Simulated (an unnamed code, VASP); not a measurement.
# SnPbSe2 in two plane-wave programs

One calculation is typed for both programs; each brings its own data sets. How far apart do they land? The cell is taken from a series of runs on this material, whose earlier steps may have relaxed, scaled, displaced or heated it; both programs get it as it stands.

Main program and level: unnamed code; plane waves, with VASP 6.6.1 beside it; PBE.

**1. Set-up**

The cell holds 4 atoms: 1 Pb, 1 Sn and 2 Se. Its edges and angles: a = 4.245 Å, b = 4.175 Å, c = 29.892 Å, α = 90.0°, β = 90.0°, γ = 90.0°. Vacuum lies along c.

**2. The unnamed code: single point, PBE**

The unnamed code runs on its default PAW (the set named soft_2) files.

With cell and atoms fixed, the geometry can't cause a difference; cores, projectors, grids and the points listed under the comparison can.

The input, input.yaml:

```yaml
crystal:
  lattice:
    - [4.2450868587, 0.0, 0.0]
    - [0.0, 4.1752472164, 0.0]
    - [0.0, 0.0, 29.8923350315]
  atoms:
    - { symbol: Pb, position: [0.5462503405, 0.5, 0.3652667928] }
    - { symbol: Sn, position: [0.0243251871, 0.0, 0.2726846687] }
    - { symbol: Se, position: [0.0697162839, 0.0, 0.3642026929] }
    - { symbol: Se, position: [0.5830918686, 0.5, 0.2716472652] }
  periodic: [true, true, false]
kpoints:
  mp_grid: { grid: [6, 7, 1] }
scf:
  occupations: { method: fixed }
hamiltonian:
  xc: pbe
  pseudopotentials: { kind: paw }
output:
  optics:
    e_range: [0, 20]
    de: 0.05
    sigma: 0.15
    nscf_kmesh: { grid: [12, 12, 1] }
    bands: { spectra_wanted_up_to: 20 }
```

Launch:

```
$ dft run input.yaml --threads 4 --pin off --max-ram 8192MiB --backend cpu --events-out ev --progress --plain --runs-dir out
```

Numbers of over 12 decimals in the logs are rounded to 6 here.

What it wrote:

```text
Engine: dft, x86_64-unknown-linux-gnu
Pseudopotentials: kind: paw
Pseudopotential: Pb, paw, valence charge 14, recommended cutoff 420 eV (normal), Pb.paw
Pseudopotential: Sn, paw, valence charge 14, recommended cutoff 420 eV (normal), Sn.paw
Pseudopotential: Se, paw, valence charge 16, recommended cutoff 420 eV (normal), Se.paw
Functional definition: PBE
  parameter kappa = 0.804
  parameter beta = 0.066725
  exchange = pbe_x(kappa = kappa, mu = beta*pi^2/3)
  correlation = pbe_c(beta = beta)
Crystal: 4 atoms, lattice volume = 529.820 Å³
Basis set: ecut = 420 eV, 10237 PW (Γ)
Bands: 36, of which v1, the nominal top of the filled ones, is band 30 counted from 1 (29 counted from 0)
Symmetry: 2 space group operations
Space group: Pm (ITA 6), of the structure as read, at distance tolerance 8.1e-5 Å
k-points: 16 of 42 (time reversal used)
Non-local potential: Pb, projectors of the file, l = 0: 2, l = 1: 2, l = 2: 2, l = 3: 2
Non-local potential: Sn, projectors of the file, l = 0: 2, l = 1: 2, l = 2: 2, l = 3: 2
Non-local potential: Se, projectors of the file, l = 0: 2, l = 1: 2, l = 2: 3, l = 3: 1
PAW form: soft (Blöchl's): semilocal exchange-correlation on the pseudo side does not see the compensation charge
PAW one-centre angular grid: Pb, 590 points (default); XC on 64 Gauss nodes
PAW one-centre angular grid: Sn, 590 points (default); XC on 64 Gauss nodes
PAW one-centre angular grid: Se, 590 points (default); XC on 64 Gauss nodes
Initial density: superposition of atomic densities (neutral atoms: chi_scale 0, normalization atom), corrected by the library's trained network
Initial wavefunctions: pseudopotential atomic-orbital guess
Functional: x = pbe(κ = 0.804, μ = 0.219515), c = pbe(β = 0.066725)
SCF iter   1: F=—  HF=-28870.380197 eV  |F-HF|=—  |Δ(HF+E_count)|=         —  Δρ=9.41e-4  dr2=2.81e-2  ethr=1.77e-3  ⟨swp⟩=7.4  Hψ=2505  notcnv=0  defer=63
preconditioner: auto → Resta (q_TF=auto, 1.898 Å⁻¹)  ε∞=1.5  [insulator: Δε(μ)=0.942 eV  Ē_g=12.583 eV  n_scr=62 (ndim 8)  ℏωp=8.8 eV  f_vac=0.764  ε∞_Penn≈1.5  vacuum switching on, ρ_ref=1.1e-2 e/Å³]
SCF iter   2: F=—  HF=-28870.378547 eV  |F-HF|=—  |Δ(HF+E_count)|=   1.65e-3  Δρ=9.65e-4  dr2=6.48e-2  ethr=4.68e-5  ⟨swp⟩=4.9  Hψ=1287  notcnv=0  defer=64
SCF iter   3: F=—  HF=-28870.373697 eV  |F-HF|=—  |Δ(HF+E_count)|=   4.85e-3  Δρ=5.41e-4  dr2=1.89e-2  ethr=4.68e-5  ⟨swp⟩=4.4  Hψ=804  notcnv=0  defer=65
SCF iter   4: F=—  HF=-28870.372019 eV  |F-HF|=—  |Δ(HF+E_count)|=   1.68e-3  Δρ=1.99e-4  dr2=1.71e-3  ethr=3.15e-5  ⟨swp⟩=2.9  Hψ=657  notcnv=0  defer=64
SCF iter   5: F=—  HF=-28870.371950 eV  |F-HF|=—  |Δ(HF+E_count)|=   6.89e-5  Δρ=7.14e-5  dr2=5.61e-5  ethr=2.84e-6  ⟨swp⟩=3.4  Hψ=847  notcnv=0  defer=64
SCF iter   6: F=—  HF=-28870.371962 eV  |F-HF|=—  |Δ(HF+E_count)|=   1.26e-5  Δρ=3.16e-5  dr2=4.36e-6  ethr=9.35e-8  ⟨swp⟩=3.2  Hψ=1017  notcnv=0  defer=64
SCF iter   7: F=—  HF=-28870.371948 eV  |F-HF|=—  |Δ(HF+E_count)|=   1.44e-5  Δρ=1.36e-5  dr2=1.63e-6  ethr=7.26e-9  ⟨swp⟩=2.9  Hψ=1165  notcnv=0  defer=64
SCF iter   8: F=—  HF=-28870.371947 eV  |F-HF|=—  |Δ(HF+E_count)|=   5.06e-7  Δρ=3.60e-6  dr2=6.44e-8  ethr=2.71e-9  ⟨swp⟩=3.1  Hψ=1145  notcnv=0  defer=64
SCF iter   9: F=—  HF=-28870.371947 eV  |F-HF|=—  |Δ(HF+E_count)|=   2.11e-8  Δρ=2.34e-6  dr2=2.47e-8  ethr=1.07e-10  ⟨swp⟩=3.1  Hψ=1255  notcnv=0  defer=64
SCF iter  10: F=—  HF=-28870.371947 eV  |F-HF|=—  |Δ(HF+E_count)|=   7.90e-9  Δρ=4.47e-7  dr2=8.03e-10  ethr=4.11e-11  ⟨swp⟩=2.9  Hψ=1157  notcnv=0  defer=64
SCF iter  11: F=—  HF=-28870.371947 eV  |F-HF|=—  |Δ(HF+E_count)|=  3.27e-11  Δρ=1.25e-7  dr2=1.57e-10  ethr=1.34e-12  ⟨swp⟩=3.2  Hψ=1251  notcnv=0  defer=64
SCF iter  12: F=-28870.371947 eV  HF=-28870.371947 eV  |F-HF|=4.37e-11  |Δ(HF+E_count)|=  8.73e-11  Δρ=3.17e-8  dr2=7.45e-12  ethr=1.00e-12  ⟨swp⟩=21.6  Hψ=3808  notcnv=0
SCF 1 converged in 12 iterations: F = -28870.371947 eV  dr2 = 7.45e-12
  greatest PAW one-centre occupation: 1.000 electrons in one spin orbital (limit 2), on the Se atom at site 3 (counted from 0), in its partial waves of l = 2
NSCF: frozen V_eff on 49 k-points
NSCF: frozen V_eff on 1 k-points
[...]
output.optics: what the bands over the 195 summed would add to eps1, eps2 and the energy-loss function is held between a lower and an upper bound (4 Lanczos steps). eps1, eps2 and their loss function (loss_summed_bands) are given on every row as the summed bands alone make them. Along an axis, on a row where the two bounds hold the loss function to about 1 % of the greater of itself and 0.5 % of |1/eps|, its cell (loss_completed) is given, with the completed eps1 and eps2 that it is formed of (a cell that is left empty reads nan in the table and null in the record). The two bounds hold it so along every axis on all 401 rows up to 20.000 eV. [rest of the remark cut]
SCF converged after 12 iterations
Free energy (F): -28870.371947 eV
Harris-Foulkes:  -28870.371947 eV  (|F-HF|=4.37e-11)
Internal energy: -28870.371947 eV  (E = F + TS)
E sigma→0 (E₀):  -28870.371947 eV
Fermi energy:    -4.039243 eV
--- Per-component energies (eV) ---
  E_band       = -1680.048623
  E_kinetic    = 712.929036
  E_local      = -113190.715529  (includes V_loc(G=0)·N_el)
  E_nonlocal   = -874.519027
  E_hartree    = 56171.697496
  E_xc         = -813.995685
  E_vxc        = -427.156526  (∫ρ·V_xc dr)
  E_paw        = -18359.665992  (= ΣΔE_a)
  E_vpaw       = -243.980710  (= ΣTr[D̂ρ^β])
  E_aug_tail   = -0.001114  (compensation charges beyond the density's cutoff)
  E_ewald      = 47483.898868
  E_smearing   = -0.000000  (= −TS)
  E_closure    = -0.000000  (closes the sum)
  Σ components = -28870.371947   (vs F -28870.371947, Δ=0.00e0)
--- Band table (eV; the first three rows and the last of 16) ---
  k-point 0: bands = [... 26 lower, -7.2944, -6.2144, -6.2140, -4.9556, -2.6853, -0.6703 (-0.6703°), -0.5564 (-0.5639°), 0.0685, ... 2 higher]
  k-point 1: bands = [... 26 lower, -6.9547, -6.1138, -5.7192, -4.9625, -2.6962, -0.5418 (-0.5422°), -0.4444 (-0.4461°), -0.3398 (-0.3450°), ... 2 higher]
  k-point 2: bands = [... 26 lower, -6.3699, -5.8086, -5.2107, -4.7012, -2.5557, -2.0440, -1.3136 (-1.3135°), -0.8495 (-0.8495°), ... 2 higher]
  k-point 15: bands = [... 26 lower, -7.7942, -7.6302, -6.1083, -5.9863, -1.0093, -0.9738, 0.5361, 0.5950, ... 2 higher]
  ° read free of the cell's end (the report's vacuum.weakly_bound_levels)
```

Elapsed: 3.9 min, on 4 threads of Intel Xeon 6975P-C (Granite Rapids), shared host; peak memory 4.2 GiB.

Reading the cycles: dr2 is the Hartree energy of the density residual (eV), the measure of convergence; HF is the Harris–Foulkes estimate of the energy, which meets the free energy F at convergence.

**3. VASP: single point, PBE**

The same cell, functional and mesh now go to VASP, with its own data sets.

Lines of VASP's logs that name or quote its potential files are left out.

The input, INCAR:

```
SYSTEM = SnPbSe2
  ALGO = Normal
  DIPOL = 0.5 0.5 0.318
  EDIFF = 1E-6
  ENCUT = 520
  GGA = PE
  IDIPOL = 3
  ISIF = 2
  ISMEAR = 0
  LASPH = .True.
  LCHARG = .False.
  LDIPOL = .True.
  LREAL = .False.
  LWAVE = .False.
  NBANDS = 28
  NELM = 80
  PREC = Accurate
  SIGMA = 0.01
```

The input, POSCAR:

```
SnPbSe2
1.0
    4.2450868587      0.0000000000      0.0000000000
    0.0000000000      4.1752472164      0.0000000000
    0.0000000000      0.0000000000     29.8923350315
Pb Sn Se
1 1 2
Direct
    0.5462503405      0.5000000000      0.3652667928
    0.0243251871      0.0000000000      0.2726846687
    0.0697162839      0.0000000000      0.3642026929
    0.5830918686      0.5000000000      0.2716472652
```

The input, KPOINTS:

```
k-points
0
Gamma
  6 7 1
  0 0 0
```

Potentials, in the order of the species: Pb_d, Sn_d and Se (PBE family, release 64).

Launch:

```
$ mpirun -np 1 vasp_std > vasp.out
```

What it wrote:

```text
[banner, memory and clock lines left out]
POSCAR found type information on POSCAR PbSnSe
 POSCAR found :  3 types and       4 ions
 LDA part: xc-table for (Slater+PW92), standard interpolation
 POSCAR, INCAR and KPOINTS ok, starting setup
 FFT: planning ... GRIDC
 FFT: planning ... GRID_SOFT
 FFT: planning ... GRID
 WAVECAR not read
 entering main loop
N       E                     dE             d eps       ncg     rms          rms(c)
DAV:   1     0.336099500803E+03    0.33610E+03   -0.15963E+04  1032   0.109E+03
DAV:   2     0.245327976233E+02   -0.31157E+03   -0.30615E+03  1108   0.275E+02
DAV:   3    -0.149437615838E+02   -0.39477E+02   -0.39243E+02  1128   0.118E+02
DAV:   4    -0.165326613251E+02   -0.15889E+01   -0.15823E+01  1112   0.307E+01
DAV:   5    -0.165851562881E+02   -0.52495E-01   -0.52469E-01  1168   0.567E+00    0.465E+00
DAV:   6    -0.160516983738E+02    0.53346E+00   -0.11073E+00  1256   0.618E+00    0.278E+00
DAV:   7    -0.160181038435E+02    0.33595E-01   -0.42940E-01  1204   0.267E+00    0.109E+00
DAV:   8    -0.160056458785E+02    0.12458E-01   -0.58960E-02  1136   0.174E+00    0.239E-01
DAV:   9    -0.160023098569E+02    0.33360E-02   -0.66863E-03  1272   0.556E-01    0.107E-01
DAV:  10    -0.160008114254E+02    0.14984E-02   -0.14055E-03  1092   0.158E-01    0.608E-02
DAV:  11    -0.159999235196E+02    0.88791E-03   -0.68706E-04  1092   0.989E-02    0.341E-02
DAV:  12    -0.159998834970E+02    0.40023E-04   -0.54558E-04  1020   0.737E-02    0.236E-02
DAV:  13    -0.160005910846E+02   -0.70759E-03   -0.18759E-04   972   0.527E-02    0.130E-02
DAV:  14    -0.160009525758E+02   -0.36149E-03   -0.49806E-05   944   0.351E-02    0.910E-03
DAV:  15    -0.160011833516E+02   -0.23078E-03   -0.81220E-06   940   0.129E-02    0.460E-03
DAV:  16    -0.160013027179E+02   -0.11937E-03   -0.54899E-06   908   0.776E-03    0.282E-03
DAV:  17    -0.160013830862E+02   -0.80368E-04   -0.65653E-06   916   0.776E-03    0.148E-03
DAV:  18    -0.160014161381E+02   -0.33052E-04   -0.12062E-06   932   0.360E-03    0.109E-03
DAV:  19    -0.160014507530E+02   -0.34615E-04   -0.22064E-06   852   0.379E-03    0.639E-04
DAV:  20    -0.160014572219E+02   -0.64689E-05   -0.14359E-07   892   0.145E-03    0.595E-04
DAV:  21    -0.160014662494E+02   -0.90275E-05   -0.29029E-07   748   0.127E-03    0.190E-04
DAV:  22    -0.160014676373E+02   -0.13879E-05   -0.17230E-08   868   0.784E-04    0.136E-04
DAV:  23    -0.160014686813E+02   -0.10440E-05   -0.49964E-09   780   0.377E-04    0.453E-05
DAV:  24    -0.160014691121E+02   -0.43078E-06   -0.18122E-09   764   0.281E-04
   1 F= -.16001469E+02 E0= -.16001469E+02  d E =-.394324E-46
```

OUTCAR, selected parts (step 3):

```text
 ion  position               nearest neighbor table
   1  0.546  0.500  0.365-   4 2.80   3 2.91   3 2.91   3 3.05   3 3.05
   2  0.024  0.000  0.273-   3 2.74   4 2.80   4 2.80   4 3.16   4 3.16
   3  0.070  0.000  0.364-   2 2.74   1 2.91   1 2.91   1 3.05   1 3.05
   4  0.583  0.500  0.272-   1 2.80   2 2.80   2 2.80   2 3.16   2 3.16

----------------------------------------------------------------------------------------

  volume of cell :     529.8203

  direct lattice vectors                    reciprocal lattice vectors
     4.245086859  0.000000000  0.000000000     0.235566440  0.000000000  0.000000000
     0.000000000  4.175247216  0.000000000     0.000000000  0.239506776  0.000000000
     0.000000000  0.000000000 29.892335032     0.000000000  0.000000000  0.033453392

 Following reciprocal coordinates:
            Coordinates               Weight
  0.000000  0.000000  0.000000      1.000000
  0.166667  0.000000  0.000000      2.000000
  0.333333  0.000000  0.000000      2.000000
  0.500000  0.000000  0.000000      1.000000
  0.000000  0.142857  0.000000      2.000000
  0.166667  0.142857  0.000000      4.000000
  0.333333  0.142857  0.000000      4.000000
  0.500000  0.142857  0.000000      2.000000
  0.000000  0.285714  0.000000      2.000000
  0.166667  0.285714  0.000000      4.000000
  0.333333  0.285714  0.000000      4.000000
  0.500000  0.285714  0.000000      2.000000
  0.000000  0.428571  0.000000      2.000000
  0.166667  0.428571  0.000000      4.000000
  0.333333  0.428571  0.000000      4.000000
  0.500000  0.428571  0.000000      2.000000
   k-points           NKPTS =     16   k-points in BZ     NKDIM =     16   number of bands    NBANDS=     28
   number of dos      NEDOS =    301   number of ions     NIONS =      4
   total plane-waves  NPLWV = 229376
[...]
21      -0.6064      0.00000
     22      -0.0916      0.00000
     23       0.6352      0.00000
     24       1.1049      0.00000
     25       1.5438      0.00000
     26       1.7327      0.00000
     27       2.2512      0.00000
     28       2.6347      0.00000

 k-point    10 :       0.1667    0.2857    0.0000
  band No.  band energies     occupation
      1     -23.3662      2.00000
      2     -23.3592      2.00000
      3     -23.3438      2.00000
      4     -23.3310      2.00000
      5     -23.3216      2.00000
      6     -19.0136      2.00000
      7     -18.9727      2.00000
      8     -18.9307      2.00000
      9     -18.9237      2.00000
     10     -18.9165      2.00000
     11     -15.3393      2.00000
     12     -14.5507      2.00000
     13     -10.2481      2.00000
     14      -8.8448      2.00000
     15      -6.0542      2.00000
     16      -5.4519      2.00000
     17      -4.8123      2.00000
     18      -3.8416      2.00000
     19      -3.0721      2.00000
     20      -2.4657      2.00000
     21      -0.6443      0.00000
     22      -0.1599      0.00000
     23       0.0395      0.00000
     24       1.4520      0.00000
     25       2.2585      0.00000
     26       2.4558      0.00000
     27       2.6881      0.00000
     28       2.8601      0.00000

 k-point    11 :       0.3333    0.2857    0.0000
  band No.  band energies     occupation
      1     -23.3678      2.00000
      2     -23.3617      2.00000
      3     -23.3397      2.00000
      4     -23.3319      2.00000
      5     -23.3207      2.00000
      6     -19.0230      2.00000
      7     -18.9908      2.00000
      8     -18.9294      2.00000
      9     -18.9262      2.00000
     10     -18.9033      2.00000
     11     -14.9920      2.00000
     12     -14.4922      2.00000
     13     -10.2615      2.00000
     14      -8.8891      2.00000
     15      -6.7115      2.00000
     16      -5.5200      2.00000
     17      -5.1901      2.00000
     18      -4.3195      2.00000
     19      -4.1249      2.00000
     20      -3.0935      2.00000
     21      -0.2169      0.00000
     22       0.8632      0.00000
     23       1.2083      0.00000
     24       1.4959      0.00000
     25       2.7357      0.00000
     26       2.9484      0.00000
     27       3.0343      0.00000
     28       3.5159      0.00000

 k-point    12 :       0.5000    0.2857    0.0000
  band No.  band energies     occupation
      1     -23.3701      2.00000
      2     -23.3619      2.00000
      3     -23.3380      2.00000
      4     -23.3322      2.00000
      5     -23.3196      2.00000
      6     -19.0391      2.00000
      7     -18.9888      2.00000
      8     -18.9296      2.00000
      9     -18.9284      2.00000
     10     -18.8937      2.00000
     11     -14.6714      2.00000
     12     -14.5934      2.00000
     13     -10.3278      2.00000
     14      -8.9876      2.00000
     15      -6.3690      2.00000
     16      -6.1197      2.00000
     17      -5.0001      2.00000
     18      -4.8770      2.00000
     19      -4.2123      2.00000
     20      -3.8052      2.00000
     21       0.4552      0.00000
     22       0.6290      0.00000
     23       1.9793      0.00000
     24       2.1610      0.00000
     25       2.9205      0.00000
     26       3.0416      0.00000
     27       3.2810      0.00000
     28       3.3472      0.00000

------------------------ aborting loop because EDIFF is reached ----------------------------------------

 vacuum level on the upper side and lower side of the slab       (xc-potential included)        -0.259         0.247

  FORCE on cell =-STRESS in cart. coord.  units (eV):
  Direction    XX          YY          ZZ          XY          YZ          ZX
  --------------------------------------------------------------------------------------
  augment   292.76327   292.77722   291.71711     0.00000    -0.00000     0.03462
  -------------------------------------------------------------------------------------
  Total        4.2781287      4.4251572      0.9680134      0.0000000      0.0000000      0.0180645
  in kB       12.9370666     13.3816808      2.9272736      0.0000000      0.0000000      0.0546269
  external PRESSURE =       9.7486737 kB  Pullay stress =       0.0000000 kB

 VOLUME and BASIS-vectors are now :
 -----------------------------------------------------------------------------
  energy-cutoff  :      520.00
  volume of cell :      529.82
      direct lattice vectors                 reciprocal lattice vectors
     4.245086859  0.000000000  0.000000000     0.235566440  0.000000000  0.000000000
     0.000000000  4.175247216  0.000000000     0.000000000  0.239506776  0.000000000
     0.000000000  0.000000000 29.892335032     0.000000000  0.000000000  0.033453392

 POSITION                                       TOTAL-FORCE (eV/Angst)
 -----------------------------------------------------------------------------------
      2.31888      2.08762     10.91868         0.112941      0.000000      0.238312
      0.10326      0.00000      8.15118         0.281525      0.000000     -0.204656
      0.29595      0.00000     10.88687        -0.111089      0.000000      0.121427
      2.47528      2.08762      8.12017        -0.283378      0.000000     -0.155082
 -----------------------------------------------------------------------------------
    total drift:                                0.000621      0.000000     -0.000278

  FREE ENERGIE OF THE ION-ELECTRON SYSTEM (eV)
  ---------------------------------------------------
  free  energy   TOTEN  =       -16.0014691121 eV

  energy  without entropy=      -16.0014691121  energy(sigma->0) =      -16.00146911

 vacuum level on the upper side and lower side of the slab         1.689         2.205

[... 4 further parts left out ...]
```

**4. Comparison**

Known differences besides the potentials themselves: fixed occupations in the unnamed code, narrow Gaussian smearing in VASP; the unnamed code cuts the interaction across the vacuum, VASP repeats the sheet with a dipole correction (LDIPOL); the data sets hold 60 valence electrons in the unnamed code (on its default PAW (the set named soft_2) files) and 40 in VASP; the cutoff is 420 eV in the unnamed code and 520 eV in VASP. Total energies have different zeros and are not compared.

Compared:

| quantity | unnamed code | VASP | difference |
| --- | --- | --- | --- |
| gap on the k mesh (eV) | 0.958 | 0.952 | +0.006 |

A gap on the mesh is an upper bound, since the band edges may lie between its points; neither run holds spin-orbit coupling, which can move the band edges of a compound of Pb. Where the cell holds vacuum, a pressure given here is an average over it and none of the material.

**5. Summary of results**

- difference in gap on the k mesh (single point, PBE): 0.0062 eV

What this shows: The difference in gap on the k mesh is 0.0062 eV (single point, PBE), within the 0.08 eV picked in this series as the mark of a large difference. The data sets hold unlike numbers of valence electrons (60 in the unnamed code and 40 in VASP), so part of the differences may come from the potentials. How closely two codes agree says nothing of how well the functional describes the real material.

[Lines on the potential files, build, host, timing and source positions are cut from VASP's logs without a mark.]

[Logs are printed without paths, hosts, clocks, repeated set-up lines and the standing remarks that a program may print on its own settings, such as how far it seeks lower states.]

[Hosts, paths, dates, database ids (printed as entryN), source tags and the programs' standing remarks are cut or masked in the printed files.]

[VASP runs that did not converge can be left out without a line of their own.]
